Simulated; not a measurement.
SnS2 (P6_3mc) from a database structure, relaxed with r2SCAN+rVV10. It is hexagonal, P6_3mc (No. 186); conventional cell a = 3.661 Å, c = 11.940 Å, 23.10 Å³ an atom. Around Sn lie 6 S at 2.57 Å; around S lie 3 Sn at 2.57 Å.

The axes x, y and z are those of this cell:
```xyz
6
Lattice="3.6609 0.0000 0.0000 -1.8304 3.1704 0.0000 0.0000 0.0000 11.9400" Properties=species:S:1:pos:R:3 pbc="T T T"
Sn    0.0000    2.1136    7.4629
Sn    1.8304    1.0568    1.4929
S     1.8304    1.0568    8.9264
S     0.0000    2.1136    2.9564
S     0.0000    0.0000    0.0282
S     0.0000    0.0000    5.9982
```

Unstrained: PBE gives an indirect gap of 1.284 eV, from Γ–K (0.33 of the way from Γ) to M; the least direct gap is 1.562 eV at M. r2SCAN gives an indirect gap of 1.590 eV, from Γ–K (0.33 of the way from Γ) to M; the least direct gap is 1.881 eV at M. With HSE06 the valence top lies at Γ–K (0.33 of the way from Γ) and the conduction bottom at M, 2.148 eV higher; the smallest vertical gap, at M, is 2.389 eV. Meshes: PBE 12×12×2, r2SCAN 12×12×2, HSE06 6×6×2. Strains are changes of length per length. After each strain the atoms were relaxed again with r2SCAN+rVV10 within the symmetry that the strain leaves, so tilts or polar shifts that break it weren't tested; points keep the names that they have in the unstrained zone. Spin-unpolarised throughout; all numbers are computed.

Problem. Estimate what uniaxial +5.78 % along y, other directions held does to the gap.

Solution. PBE: the gap goes from 1.284 to 0.980 eV (-0.304 eV); the edges go from Γ–K (0.33) → M to Γ → M. r2SCAN: the gap goes from 1.590 to 1.259 eV (-0.331 eV); the edges go from Γ–K (0.33) → M to Γ → M. HSE06: the gap goes from 2.148 to 1.845 eV (-0.303 eV); the edges go from Γ–K (0.33) → M to Γ → M.

Problem. Apply biaxial -3.87 % in x and y, z held. How far does the gap move, against the unstrained cell?

Solution. PBE: the gap goes from 1.284 to 1.185 eV (-0.099 eV); the edges go from Γ–K (0.33) → M to Γ–M (0.25) → M. r2SCAN: the gap goes from 1.590 to 1.507 eV (-0.083 eV); the edges go from Γ–K (0.33) → M to Γ–M (0.25) → M. HSE06: the gap goes from 2.148 to 1.991 eV (-0.157 eV); the edges go from Γ–K (0.33) → M to Γ–M (0.25) → M.

Problem. Apply uniaxial +5.69 % along z, other directions held. How far does the gap move, against the unstrained cell?

Solution. PBE: the gap goes from 1.284 to 1.449 eV (+0.165 eV); the edges go from Γ–K (0.33) → M to Γ–M (0.31) → M. r2SCAN: the gap goes from 1.590 to 1.762 eV (+0.172 eV); the edges go from Γ–K (0.33) → M to Γ–M (0.31) → M. HSE06: the gap goes from 2.148 to 2.259 eV (+0.111 eV); the edges go from Γ–K (0.33) → M to Γ–M (0.31) → M.

Spin-orbit coupling is left out, which matters wherever the heavy atoms make up the band edges.

Where an edge lies off the special points, it is a point of the mesh or the k point where a search put PBE's edge or least direct gap, reused for the other functionals, whose own edges may lie a little apart.

The meshes of the hybrids are coarse, so their gaps aren't converged to the digits shown.

Wall times with 6 atoms in the input: PBE single point (4 runs), 5.8 to 14 s each; r2SCAN single point (4 runs), 12 to 26 s each; HSE06 single point (4 runs), 1.8 to 2.4 min each. They ran on 4 threads of Arm Neoverse V1. Launch command: `dft run input.yaml --threads 4 --pin off --max-ram 4608MiB --backend cpu --events-out ev --progress --plain --runs-dir out`. This isn't a like-for-like benchmark. The hosts were shared with other jobs. The program was a development build.
